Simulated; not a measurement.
Method: DFT PBE, scalar-relativistic, plane waves, PAW. All cells share a 420 eV cutoff and Γ-centred k meshes spaced at most about 0.3 Å⁻¹ (about 0.25 or finer for metals, 2π included). Spin is collinear in cells that carry moments; the others ran without spin or lost their moments.

Each guess is relaxed in cell and atoms at zero pressure, on a coarse mesh first where it starts far from rest and then on a converged one. The steps can't lower the symmetry of the start, but it can rise. Energies are static (0 K, no zero-point motion).

Two unrelaxed guesses for CrB₂:

Guess 1. (collinear spin from parallel moments)

```cif
data_structure
_symmetry_space_group_name_H-M 'Pmmm'
_symmetry_Int_Tables_number 47
_cell_length_a 2.4962
_cell_length_b 2.8078
_cell_length_c 4.0375
_cell_angle_alpha 90.000
_cell_angle_beta 90.000
_cell_angle_gamma 90.000
_cell_volume 28.30
loop_
_atom_site_label
_atom_site_type_symbol
_atom_site_symmetry_multiplicity
_atom_site_Wyckoff_symbol
_atom_site_fract_x
_atom_site_fract_y
_atom_site_fract_z
_atom_site_occupancy
Cr1 Cr 1 c 0.00000 0.00000 0.50000 1
B1 B 2 q 0.00000 0.00000 0.16401 1
```

Guess 2. (collinear spin from parallel moments)

```cif
data_structure
_symmetry_space_group_name_H-M 'Fm-3m'
_symmetry_Int_Tables_number 225
_cell_length_a 4.7366
_cell_length_b 4.7366
_cell_length_c 4.7366
_cell_angle_alpha 90.000
_cell_angle_beta 90.000
_cell_angle_gamma 90.000
_cell_volume 106.27
loop_
_atom_site_label
_atom_site_type_symbol
_atom_site_symmetry_multiplicity
_atom_site_Wyckoff_symbol
_atom_site_fract_x
_atom_site_fract_y
_atom_site_fract_z
_atom_site_occupancy
Cr1 Cr 4 b 0.50000 0.00000 0.00000 1
B1 B 8 c 0.25000 0.75000 0.75000 1
```

**Question.** Do they relax into the same structure? If not, which is lower?

**Answer.** No. Guess 2 ends lower, by 0.39 eV/atom. Guess 1: Pmmm at 9.4 Å³/atom → P4/mmm at 9.6 Å³/atom; Guess 2: Fm-3m at 8.9 Å³/atom → Fm-3m (fluorite type) at 9.3 Å³/atom. Counting B atoms around Cr (those within 1.25 times the shortest such distance or 1.15 times the sum of covalent radii), the end of guess 1 has Cr 2 and the end of guess 2 has Cr 8. The end of guess 1 holds B–B pairs (shortest 1.63 Å); in the end of guess 2 the shortest B–B distance is 2.41 Å. End of guess 1. Conventional cell: a = 2.246 Å, c = 5.728 Å. Around Cr lie 2 B at 2.05 Å and 4 Cr at 2.25 Å; B is surrounded by 1 B at 1.63 Å and 1 Cr at 2.05 Å. End of guess 2. Conventional cell: a = 4.818 Å. Cr is surrounded by 8 B at 2.09 Å; B is surrounded by 4 Cr at 2.09 Å and 6 B at 2.41 Å.

Ends held by symmetry can be saddle points. Neither end is the lowest form computed: that has the AlB2 type, space group P6/mmm (No. 191), is reached from a cell as deposited in COD and lies 1.11 eV/atom below the better end. Even the lowest of the cells shown lies +0.77 eV/atom against the elements. Another magnetic order may lie lower. Some candidate types were left out of the draw beforehand, so a known form may be missing.
